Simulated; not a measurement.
# CaF2 (Fluorite) (Fm-3m): further runs

One crystal, CaF2 (Fluorite), is run at these levels: r2SCAN, SVWN5; tasks: elastic constants, single point, equation of state.

Program: an electronic-structure code. These are calculated values, not measurements. Logs are shortened: lines on timing, memory, paths and dates and some standing lists are left out, and cuts for length are marked.

### 1 The structure

Symmetry: Fm-3m, No. 225, cubic system. The conventional cell has a = 5.462 Å, b = 5.462 Å, c = 5.462 Å, α = 90.00°, β = 90.00°, γ = 90.00°. Ca (site symmetry m-3m) has 8 F at 2.37 Å as nearest neighbours. F (site symmetry -43m) has 4 Ca at 2.37 Å as nearest neighbours.

### 2 Elastic constants, r2SCAN

Contents of input.yaml:

```yaml
crystal:
  lattice:
    - [0.0, 2.731, 2.731]
    - [2.731, 0.0, 2.731]
    - [2.731, 2.731, 0.0]
  atoms:
    - { symbol: Ca, position: [0.0, 0.0, 0.0] }
    - { symbol: F, position: [0.75, 0.75, 0.75] }
    - { symbol: F, position: [0.25, 0.25, 0.25] }
hamiltonian:
  xc: r2scan
  pseudopotentials: { kind: paw }
kpoints:
  mp_grid: { grid: [7, 7, 7] }
scf:
  occupations: { method: fixed }
output:
  forces: true
  stress: true
elastic:
  mode: relaxed_ion
  stencil: two_point
```

Potentials or basis: built-in PAW.

Launch:

```
$ dft run input.yaml --threads 2 --pin off --max-ram 5120MiB --backend cpu --events-out ev --progress --plain --runs-dir out
```

The log of the run:

```text
Warning: RAYON_NUM_THREADS=2 ignored (pool sized by the plan → 2); use --threads N
Engine: dft, aarch64-unknown-linux-gnu
Pseudopotentials: kind: paw
Pseudopotential: Ca, paw, valence charge 10, recommended cutoff 500 eV (meta_gga), Ca.paw
Pseudopotential: F, paw, valence charge 7, recommended cutoff 500 eV (meta_gga), F.paw
Functional definition: r2SCAN
  parameter k0 = 0.174
  parameter k1 = 0.065
  parameter a1 = 4.9479
  exchange = r2scan_x(k0 = k0, k1 = k1, a1 = a1)
  correlation = r2scan_c
Crystal: 3 atoms, lattice volume = 40.738 Å³
Basis set: ecut = 500 eV, 1037 PW (Γ), exchange–correlation on 120×120×120 points (64 copies of the dense FFT grid, shifted against one another)
Bands: 16, of which v1, the nominal top of the filled ones, is band 12 counted from 1 (11 counted from 0)
Symmetry: 48 space group operations
Space group: Fm-3m (ITA 225), of the structure as read, at distance tolerance 3.4e-5 Å
k-points: 20 of 343
Non-local potential: Ca, projectors of the file, l = 0: 3, l = 1: 2, l = 2: 2
Non-local potential: F, projectors of the file, l = 0: 2, l = 1: 2, l = 2: 1
PAW form: soft (Blöchl's): semilocal exchange-correlation on the pseudo side does not see the compensation charge
PAW frozen core: Ca, regenerated for the run's functional (the file was generated under x = pbe(κ = 0.804, μ = 0.2195149727645171), c = pbe(β = 0.06672455060314922))
PAW frozen core: F, regenerated for the run's functional (the file was generated under x = pbe(κ = 0.804, μ = 0.2195149727645171), c = pbe(β = 0.06672455060314922))
PAW one-centre angular grid: Ca, 302 points (default); XC on 160 Gauss nodes
PAW one-centre angular grid: F, 302 points (default); XC on 160 Gauss nodes
Initial density: superposition of atomic densities (neutral atoms: chi_scale 0, normalization atom), corrected by the library's trained network
Initial wavefunctions: pseudopotential atomic-orbital guess
Functional: x = r2scan, c = r2scan; τ floored in thin density (d = 2e-4 eV/Å³)
SCF iter   1: F=—  HF=-3448.048308 eV  |F-HF|=—  |Δ(HF+E_count)|=         —  Δρ=1.01e-2  dr2=3.99e-2  dr2_τ=6.92e-2  ethr=1.77e-3  ⟨swp⟩=4.4  Hψ=1590  notcnv=0  defer=30
preconditioner: auto → none  [insulator: Δε(μ)=8.271 eV  Ē_g=19.778 eV  n_scr=14 (ndim 8)  ℏωp=27.3 eV  f_vac=0.116  ε∞_Penn≈2.9]
SCF iter   2: F=—  HF=-3448.119217 eV  |F-HF|=—  |Δ(HF+E_count)|=   7.09e-2  Δρ=6.25e-3  dr2=5.14e-3  dr2_τ=1.51e-3  ethr=1.66e-4  ⟨swp⟩=2.5  Hψ=778  notcnv=0  defer=32
SCF iter   3: F=—  HF=-3448.118005 eV  |F-HF|=—  |Δ(HF+E_count)|=   1.21e-3  Δρ=1.79e-3  dr2=5.03e-4  dr2_τ=1.07e-4  ethr=2.14e-5  ⟨swp⟩=2.1  Hψ=572  notcnv=0  defer=34
SCF iter   4: F=—  HF=-3448.117953 eV  |F-HF|=—  |Δ(HF+E_count)|=   5.25e-5  Δρ=4.01e-4  dr2=1.75e-5  dr2_τ=7.28e-6  ethr=2.09e-6  ⟨swp⟩=3.0  Hψ=500  notcnv=0  defer=36
SCF iter   5: F=—  HF=-3448.117959 eV  |F-HF|=—  |Δ(HF+E_count)|=   5.66e-6  Δρ=3.64e-5  dr2=1.45e-7  dr2_τ=4.85e-8  ethr=7.27e-8  ⟨swp⟩=2.0  Hψ=536  notcnv=0  defer=9
SCF iter   6: F=—  HF=-3448.117960 eV  |F-HF|=—  |Δ(HF+E_count)|=   1.71e-6  Δρ=2.17e-6  dr2=6.78e-10  dr2_τ=1.61e-10  ethr=6.05e-10  ⟨swp⟩=2.8  Hψ=536  notcnv=0  defer=1
SCF iter   7: F=—  HF=-3448.117960 eV  |F-HF|=—  |Δ(HF+E_count)|=  9.82e-11  Δρ=1.78e-7  dr2=8.97e-12  dr2_τ=2.13e-12  ethr=2.83e-12  ⟨swp⟩=2.0  Hψ=516  notcnv=0  defer=1
SCF iter   8: F=-3448.117960 eV  HF=-3448.117960 eV  |F-HF|=9.09e-13  |Δ(HF+E_count)|=  1.96e-11  Δρ=8.36e-9  dr2=7.79e-15  dr2_τ=1.49e-14  ethr=1.00e-12  ⟨swp⟩=4.3  Hψ=1856  notcnv=0
SCF 1 converged in 8 iterations: F = -3448.117960 eV  dr2 = 7.79e-15
Initial density: handed on by an earlier stage of this run
Initial wavefunctions: those handed on with the density
iter 1 solved again at ethr=1.00e-12 eV; its pass at ethr=3.10e-3 eV (dr2=4.68e-15 eV) is discarded
SCF iter   1: F=—  HF=-3448.117960 eV  |F-HF|=—  |Δ(HF+E_count)|=         —  Δρ=8.46e-9  dr2=8.04e-15  dr2_τ=1.50e-14  ethr=1.00e-12  ⟨swp⟩=1.0  Hψ=1427  notcnv=0
preconditioner: auto → none  [insulator: Δε(μ)=7.987 eV  Ē_g=19.534 eV  n_scr=14 (ndim 8)  ℏωp=27.3 eV  f_vac=0.117  ε∞_Penn≈3.0]
SCF iter   2: F=-3448.117960 eV  HF=-3448.117960 eV  |F-HF|=9.09e-13  |Δ(HF+E_count)|=  9.09e-13  Δρ=5.04e-9  dr2=4.11e-15  dr2_τ=1.22e-15  ethr=1.00e-12  ⟨swp⟩=4.1  Hψ=1095  notcnv=0
SCF 2 converged in 2 iterations: F = -3448.117960 eV  dr2 = 4.11e-15
Crystal: 3 atoms, lattice volume = 40.656 Å³
Basis set: ecut = 500 eV, 1005 PW (Γ), exchange–correlation on 120×120×120 points (64 copies of the dense FFT grid, shifted against one another)
Symmetry: 16 space group operations
k-points: 40 of 343
iter 1 solved again at ethr=5.33e-8 eV; its pass at ethr=3.10e-3 eV (dr2=1.28e-5 eV) is discarded
SCF iter   1: F=—  HF=-3448.118263 eV  |F-HF|=—  |Δ(HF+E_count)|=         —  Δρ=1.68e-4  dr2=1.33e-5  dr2_τ=1.35e-4  ethr=5.33e-8  ⟨swp⟩=2.8  Hψ=3499  notcnv=0  defer=54
preconditioner: auto → none  [insulator: Δε(μ)=7.992 eV  Ē_g=19.544 eV  n_scr=14 (ndim 8)  ℏωp=27.3 eV  f_vac=0.117  ε∞_Penn≈3.0]
SCF iter   2: F=—  HF=-3448.118399 eV  |F-HF|=—  |Δ(HF+E_count)|=   1.36e-4  Δρ=1.01e-4  dr2=2.44e-6  dr2_τ=3.67e-7  ethr=5.33e-8  ⟨swp⟩=2.0  Hψ=1201  notcnv=0  defer=79
SCF iter   3: F=—  HF=-3448.118400 eV  |F-HF|=—  |Δ(HF+E_count)|=   9.93e-7  Δρ=4.48e-5  dr2=4.76e-7  dr2_τ=6.99e-8  ethr=1.02e-8  ⟨swp⟩=2.0  Hψ=1069  notcnv=0  defer=6
SCF iter   4: F=—  HF=-3448.118400 eV  |F-HF|=—  |Δ(HF+E_count)|=   4.20e-8  Δρ=1.06e-5  dr2=2.18e-8  dr2_τ=6.28e-9  ethr=1.98e-9  ⟨swp⟩=2.0  Hψ=881  notcnv=0  defer=7
SCF iter   5: F=—  HF=-3448.118400 eV  |F-HF|=—  |Δ(HF+E_count)|=   1.38e-8  Δρ=1.61e-6  dr2=3.76e-10  dr2_τ=2.65e-10  ethr=9.07e-11  ⟨swp⟩=2.0  Hψ=1107  notcnv=0  defer=6
[... 27 lines left out ...]
SCF iter   8: F=-3448.117905 eV  HF=-3448.117905 eV  |F-HF|=1.82e-12  |Δ(HF+E_count)|=    0.00e0  Δρ=1.24e-8  dr2=2.15e-14  dr2_τ=4.54e-15  ethr=1.00e-12  ⟨swp⟩=3.0  Hψ=4209  notcnv=0
SCF 5 converged in 8 iterations: F = -3448.117905 eV  dr2 = 2.15e-14
relax step   1: F+E_penalty+E_count = -3448.11790518 eV  Δ(F+E_penalty+E_count) = +0.000e0 eV  max|allowed force component| = 5.076e-3 eV/Å  Δτ_max = 0.0000 Å  (8 SCF iters, accepted)
[... 7 lines left out ...]
relax step   1: F+E_penalty+E_count = -3448.11790518 eV  Δ(F+E_penalty+E_count) = +0.000e0 eV  max|allowed force component| = 5.076e-3 eV/Å  Δτ_max = 0.0000 Å  (9 SCF iters, accepted)
[... 9 lines left out ...]
relax step   2: F+E_penalty+E_count = -3448.11790875 eV  Δ(F+E_penalty+E_count) = -3.566e-6 eV  max|allowed force component| = 1.971e-6 eV/Å  Δτ_max = 0.0007 Å  (7 SCF iters, accepted)
iter 1 solved again at ethr=1.00e-12 eV; its pass at ethr=3.10e-3 eV (dr2=1.56e-14 eV) is discarded
SCF iter   1: F=—  HF=-3448.117909 eV  |F-HF|=—  |Δ(HF+E_count)|=         —  Δρ=1.18e-8  dr2=1.30e-14  dr2_τ=2.67e-15  ethr=1.00e-12  ⟨swp⟩=1.0  Hψ=4560  notcnv=0  defer=3
SCF iter   2: F=-3448.117909 eV  HF=-3448.117909 eV  |F-HF|=9.09e-13  |Δ(HF+E_count)|=    0.00e0  Δρ=6.17e-9  dr2=3.22e-15  dr2_τ=9.64e-16  ethr=1.00e-12  ⟨swp⟩=4.1  Hψ=3460  notcnv=0
SCF 11 converged in 2 iterations: F = -3448.117909 eV  dr2 = 3.22e-15
SCF converged after 2 iterations
Free energy (F): -3448.117960 eV
Harris-Foulkes:  -3448.117960 eV  (|F-HF|=9.09e-13)
Internal energy: -3448.117960 eV  (E = F + TS)
E sigma→0 (E₀):  -3448.117960 eV
Fermi energy:    2.715675 eV
--- Per-component energies (eV) ---
  E_band       = -209.398266
  E_kinetic    = 696.627863
  E_local      = -1790.447211  (includes V_loc(G=0)·N_el)
  E_nonlocal   = 208.342759
  E_hartree    = 638.310009
  E_xc         = -297.387397
  E_vxc        = -429.371692  (∫ρ·V_xc dr)
  E_paw        = -1269.892262  (= ΣΔE_a)
  E_vpaw       = -200.105434  (= ΣTr[D̂ρ^β])
  E_aug_tail   = 0.002090  (compensation charges beyond the density's cutoff)
  E_vtau       = 28.933342  (kinetic-family band-sum trace: ∫τ·v_τ [+ j·A + Jᵃ·Aᵃ] dr)
  E_ewald      = -1633.390363
  E_core_change = -0.283448  (= ΣΔE_core)
  E_smearing   = -0.000000  (= −TS)
  E_closure    = 0.000000  (closes the sum)
  Σ components = -3448.117960   (vs F -3448.117960, Δ=0.00e0)
--- Forces (eV/Å), atoms counted from 1 ---
  atom   1  Ca    -0.00000000    -0.00000000    -0.00000000
  atom   2  F      0.00000000     0.00000000     0.00000000
  atom   3  F     -0.00000000     0.00000000    -0.00000000
  max |Σ_I F_I| component: 8.10e-18 eV/Å
--- Stress (GPa, compression-positive) ---
       -1.093391       0.000000       0.000000
       -0.000000      -1.093391      -0.000000
       -0.000000      -0.000000      -1.093391
  P = ⅓ Tr σ = -1.0934 GPa (-10.934 kbar)
--- Band table (eV; the first three rows and the last of 20) ---
  k-point 0: bands = ["-34.5016", "-18.3153", "-17.5687", "-14.5618", "-14.5618", "-14.5618", "0.6510", "0.6510", "0.6510", "2.4873", "2.4873", "2.4873", "10.7026", "12.7380", "12.7380", "14.9099"]
  k-point 1: bands = ["-34.4953", "-18.3492", "-17.6179", "-14.5697", "-14.5697", "-14.4920", "0.7413", "0.7413", "0.8114", "2.2665", "2.3968", "2.3968", "11.2076", "12.7741", "12.7741", "14.7204"]
  k-point 2: bands = ["-34.4813", "-18.3888", "-17.7711", "-14.5872", "-14.5872", "-14.3248", "0.9688", "0.9688", "1.1623", "1.8412", "2.1755", "2.1755", "12.2678", "12.8551", "12.8551", "14.4546"]
  k-point 19: bands = ["-34.4582", "-18.2939", "-18.1831", "-14.6569", "-14.3691", "-14.2399", "0.4645", "0.7465", "1.5424", "1.8387", "2.4275", "2.6187", "11.8454", "13.2836", "13.5092", "13.7719"]
--- Elastic constants: 2 strain directions × 2 members + reference (group order 48) ---
  dense FFT box of the reference and of every strained cell: 30×30×30
  strains applied: 11, 23; error gains: componentwise 1.00 (the most a stress slope's error grows in a printed constant), spectral 1.73 (1 for all six strains in a standard setting)
  C = ∂σ_k/∂η_j (tension-positive GPa; Voigt order 11 22 33 23 13 12):
       165.416     44.120     44.120      0.000      0.000     -0.000
        44.120    165.416     44.120     -0.000      0.000     -0.000
        44.120     44.120    165.416     -0.000     -0.000     -0.000
         0.000      0.000      0.000     33.938      0.000      0.000
        -0.000     -0.000      0.000     -0.000     33.938     -0.000
         0.000     -0.000     -0.000     -0.000      0.000     33.938
  reference stress σ⁰ (GPa):      1.093      1.093      1.093      0.000      0.000      0.000
  C* (energy form; C + prestress term) asymmetry max|C*_kj − C*_jk| = 2.132e-14 GPa — a small one proves nothing (zero by symmetry where the batch's group is 432, −43m or m−3m); a large one is finite-difference/SCF noise where every solve meets its electron count
  moduli (Voigt/Reuss/Hill, GPa): K = 84.55/84.55/84.55   G = 44.62/41.20/42.91   E = 110.10   ν = 0.283
  mechanically stable: yes (min eigenvalue of sym C = 33.94 GPa)
  strain η (Voigt 11):  stress-route row diagonal C_11 = 165.42 GPa, energy-path curvature d²(F+E_count+ΔE)/dδ²/Ω₀ = 165.55 GPa
         δ    σ_11 (GPa)             F (eV)   n_scf  n_hpsi   n_pw
    -2.000e-3       0.7607       -3448.1183999       8   12473   1043   relax 0 steps, max|allowed force component| 2.78e-17 eV/Å
     2.000e-3       1.4224       -3448.1172957       7   10841   1047   relax 0 steps, max|allowed force component| 2.78e-17 eV/Å
  strain η (Voigt 23):  stress-route row diagonal C_44 = 33.94 GPa, energy-path curvature d²(F+E_count+ΔE)/dδ²/Ω₀ = 33.69 GPa
         δ    σ_23 (GPa)             F (eV)   n_scf  n_hpsi   n_pw
    -2.000e-3      -0.0679       -3448.1179087       2    8976   1045   relax 3 steps, max|allowed force component| 1.70e-7 eV/Å
     2.000e-3       0.0679       -3448.1179087       2    8924   1045   relax 2 steps, max|allowed force component| 1.97e-6 eV/Å
```

It took 20 s on 2 threads of Arm Neoverse V1, shared host; peak memory 0.47 GiB.

Results:

```yaml
Free_energy: -3448.1180 eV
Pressure: -1.1 GPa
Band_gap_on_the_k_mesh: 7.99 eV, indirect (least direct gap 8.22 eV)
Elastic_constants_C11_C12_C44: 165, 44, 34 GPa
Voigt_bulk_modulus: 85 GPa
```

Elastic tensor in Voigt notation (GPa, in the Cartesian axes of the cell as first typed):
```
165  44  44   0   0   0
 44 165  44   0   0   0
 44  44 165   0   0   0
  0   0   0  34   0   0
  0   0   0   0  34   0
  0   0   0   0   0  34
```

Caveat: odd divisions of the mesh miss points on the zone boundary, where band edges often lie, so the gap on the mesh can be too wide; the PAW data sets come from PBE, with cores solved anew for the run's functional, which leaves a small shift of forces and pressure.

### 3 Single point, SVWN5, 12.76 Å³/atom (volume scaled by 0.94)

Contents of input.yaml:

```yaml
crystal:
  lattice:
    - [0.0, 2.6752496629, 2.6752496629]
    - [2.6752496629, 0.0, 2.6752496629]
    - [2.6752496629, 2.6752496629, 0.0]
  atoms:
    - { symbol: Ca, position: [0.0, 0.0, 0.0] }
    - { symbol: F, position: [0.75, 0.75, 0.75] }
    - { symbol: F, position: [0.25, 0.25, 0.25] }
hamiltonian:
  xc: { exchange: slater, correlation: vwn5 }
  pseudopotentials: { kind: paw }
kpoints:
  mp_grid: { grid: [8, 8, 8] }
scf:
  occupations: { method: fermi_dirac, width: 0.05 }
output:
  forces: true
  stress: true
  eigenvalues: true
  write_density: true
  write_potential: true
  elf: true
  volumetric_format: npy
```

Potentials or basis: built-in PAW.

Launch:

```
$ dft run input.yaml --threads 2 --pin off --max-ram 5120MiB --backend cpu --events-out ev --progress --plain --runs-dir out
```

It took 0.86 s on 2 threads of Arm Neoverse V1, shared host; peak memory 0.28 GiB.

It converged, with:

| Item | Value |
| --- | --- |
| Free energy | -3367.0197 eV |
| Pressure | -1.4 GPa |
| Band gap on the k mesh | 7.30 eV, indirect (least direct gap 7.57 eV) |

Caveat: the pressure holds a Pulay correction of +0.9 GPa for the finite cutoff; the PAW data sets come from PBE, with cores solved anew for the run's functional, which leaves a small shift of forces and pressure.

### 4 Single point, SVWN5, 13.04 Å³/atom (volume scaled by 0.96)

input.yaml: that of step 3 with these lines changed.

```diff
@@ -2,5 +2,5 @@
   lattice:
-    - [0.0, 2.6752496629, 2.6752496629]
-    - [2.6752496629, 0.0, 2.6752496629]
-    - [2.6752496629, 2.6752496629, 0.0]
+    - [0.0, 2.69409007, 2.69409007]
+    - [2.69409007, 0.0, 2.69409007]
+    - [2.69409007, 2.69409007, 0.0]
   atoms:
@@ -20,5 +20 @@
   eigenvalues: true
-  write_density: true
-  write_potential: true
-  elf: true
-  volumetric_format: npy
```

Launch:

```
$ dft run input.yaml --threads 2 --pin off --max-ram 5120MiB --backend cpu --events-out ev --progress --plain --runs-dir out
```

It took 0.68 s on 2 threads of Arm Neoverse V1, shared host; peak memory 0.27 GiB.

Results (log left out):

| Quantity | Value |
| --- | --- |
| Free energy | -3367.0073 eV |
| Pressure | -3.3 GPa |
| Band gap on the k mesh | 7.17 eV, indirect (least direct gap 7.44 eV) |

Caveat: the pressure holds a Pulay correction of +0.9 GPa for the finite cutoff; the PAW data sets come from PBE, with cores solved anew for the run's functional, which leaves a small shift of forces and pressure.

### 5 Single point, SVWN5, 13.31 Å³/atom (volume scaled by 0.98)

input.yaml: that of step 4 with these lines changed.

```diff
@@ -2,5 +2,5 @@
   lattice:
-    - [0.0, 2.69409007, 2.69409007]
-    - [2.69409007, 0.0, 2.69409007]
-    - [2.69409007, 2.69409007, 0.0]
+    - [0.0, 2.7126705887, 2.7126705887]
+    - [2.7126705887, 0.0, 2.7126705887]
+    - [2.7126705887, 2.7126705887, 0.0]
   atoms:
```

Launch:

```
$ dft run input.yaml --threads 2 --pin off --max-ram 5120MiB --backend cpu --events-out ev --progress --plain --runs-dir out
```

Run time: 0.69 s. Hardware: 2 threads of Arm Neoverse V1, shared host; peak memory 0.27 GiB.

Results (log left out):

```
Free energy            : -3366.9864 eV
Pressure               : -5.0 GPa
Band gap on the k mesh : 7.05 eV, indirect (least direct gap 7.31 eV)
```

Caveat: the pressure holds a Pulay correction of +0.8 GPa for the finite cutoff; the PAW data sets come from PBE, with cores solved anew for the run's functional, which leaves a small shift of forces and pressure.

### 6 Single point, SVWN5, 13.58 Å³/atom

input.yaml: that of step 5 with these lines changed.

```diff
@@ -2,5 +2,5 @@
   lattice:
-    - [0.0, 2.7126705887, 2.7126705887]
-    - [2.7126705887, 0.0, 2.7126705887]
-    - [2.7126705887, 2.7126705887, 0.0]
+    - [0.0, 2.731, 2.731]
+    - [2.731, 0.0, 2.731]
+    - [2.731, 2.731, 0.0]
   atoms:
```

Potentials or basis: built-in PAW.

Launch:

```
$ dft run input.yaml --threads 2 --pin off --max-ram 5120MiB --backend cpu --events-out ev --progress --plain --runs-dir out
```

It took 0.69 s on 2 threads of Arm Neoverse V1, shared host; peak memory 0.27 GiB.

It converged, with:

```
Free energy            : -3366.9569 eV
Pressure               : -6.5 GPa
Band gap on the k mesh : 6.93 eV, indirect (least direct gap 7.19 eV)
```

Caveat: the pressure holds a Pulay correction of +0.8 GPa for the finite cutoff; the PAW data sets come from PBE, with cores solved anew for the run's functional, which leaves a small shift of forces and pressure.

### 7 Single point, SVWN5, 13.85 Å³/atom (volume scaled by 1.02)

input.yaml: that of step 6 with these lines changed.

```diff
@@ -2,5 +2,5 @@
   lattice:
-    - [0.0, 2.731, 2.731]
-    - [2.731, 0.0, 2.731]
-    - [2.731, 2.731, 0.0]
+    - [0.0, 2.7490866198, 2.7490866198]
+    - [2.7490866198, 0.0, 2.7490866198]
+    - [2.7490866198, 2.7490866198, 0.0]
   atoms:
```

Launch:

```
$ dft run input.yaml --threads 2 --pin off --max-ram 5120MiB --backend cpu --events-out ev --progress --plain --runs-dir out
```

Run time: 0.72 s. Hardware: 2 threads of Arm Neoverse V1, shared host; peak memory 0.27 GiB.

It converged, with:

```yaml
Free_energy: -3366.9202 eV
Pressure: -7.8 GPa
Band_gap_on_the_k_mesh: 6.81 eV, indirect (least direct gap 7.07 eV)
```

Caveat: the pressure holds a Pulay correction of +0.8 GPa for the finite cutoff; the PAW data sets come from PBE, with cores solved anew for the run's functional, which leaves a small shift of forces and pressure.

### 8 Single point, SVWN5, 14.12 Å³/atom (volume scaled by 1.04)

input.yaml: that of step 7 with these lines changed.

```diff
@@ -2,5 +2,5 @@
   lattice:
-    - [0.0, 2.7490866198, 2.7490866198]
-    - [2.7490866198, 0.0, 2.7490866198]
-    - [2.7490866198, 2.7490866198, 0.0]
+    - [0.0, 2.7669383318, 2.7669383318]
+    - [2.7669383318, 0.0, 2.7669383318]
+    - [2.7669383318, 2.7669383318, 0.0]
   atoms:
```

Launch:

```
$ dft run input.yaml --threads 2 --pin off --max-ram 5120MiB --backend cpu --events-out ev --progress --plain --runs-dir out
```

Wall time 0.69 s (2 threads of Arm Neoverse V1, shared host); peak memory 0.27 GiB.

The run converged. Its results:

```yaml
Free_energy: -3366.8773 eV
Pressure: -9.0 GPa
Band_gap_on_the_k_mesh: 6.70 eV, indirect (least direct gap 6.96 eV)
```

Caveat: the pressure holds a Pulay correction of +0.8 GPa for the finite cutoff; the PAW data sets come from PBE, with cores solved anew for the run's functional, which leaves a small shift of forces and pressure.

### 9 Single point, SVWN5, 14.39 Å³/atom (volume scaled by 1.06)

input.yaml: that of step 8 with these lines changed.

```diff
@@ -2,5 +2,5 @@
   lattice:
-    - [0.0, 2.7669383318, 2.7669383318]
-    - [2.7669383318, 0.0, 2.7669383318]
-    - [2.7669383318, 2.7669383318, 0.0]
+    - [0.0, 2.784562618, 2.784562618]
+    - [2.784562618, 0.0, 2.784562618]
+    - [2.784562618, 2.784562618, 0.0]
   atoms:
@@ -20 +20,5 @@
   eigenvalues: true
+  write_density: true
+  write_potential: true
+  elf: true
+  volumetric_format: npy
```

Potentials or basis: built-in PAW.

Launch:

```
$ dft run input.yaml --threads 2 --pin off --max-ram 5120MiB --backend cpu --events-out ev --progress --plain --runs-dir out
```

It took 0.91 s on 2 threads of Arm Neoverse V1, shared host; peak memory 0.28 GiB.

The run converged. Its results:

```
Free energy            : -3366.8290 eV
Pressure               : -10.1 GPa
Band gap on the k mesh : 6.60 eV, indirect (least direct gap 6.85 eV)
```

Caveat: the pressure holds a Pulay correction of +0.8 GPa for the finite cutoff; the PAW data sets come from PBE, with cores solved anew for the run's functional, which leaves a small shift of forces and pressure.

### 10 Equation of state, SVWN5

This step only gathers the single runs of the series.

What came out:

```yaml
Equilibrium_volume: "12.58 Å³/atom (rough: see the caveat)"
Bulk_modulus: 102 GPa (rough)
```

Energy against volume, from the lowest point:
```csv
volume (Å³/atom),energy (meV/atom)
12.764,0.00
13.036,4.14
13.308,11.12
13.579,20.94
13.851,33.16
14.122,47.46
14.394,63.58
```

Caveat: the minimum lies near or beyond the end of the volumes run.
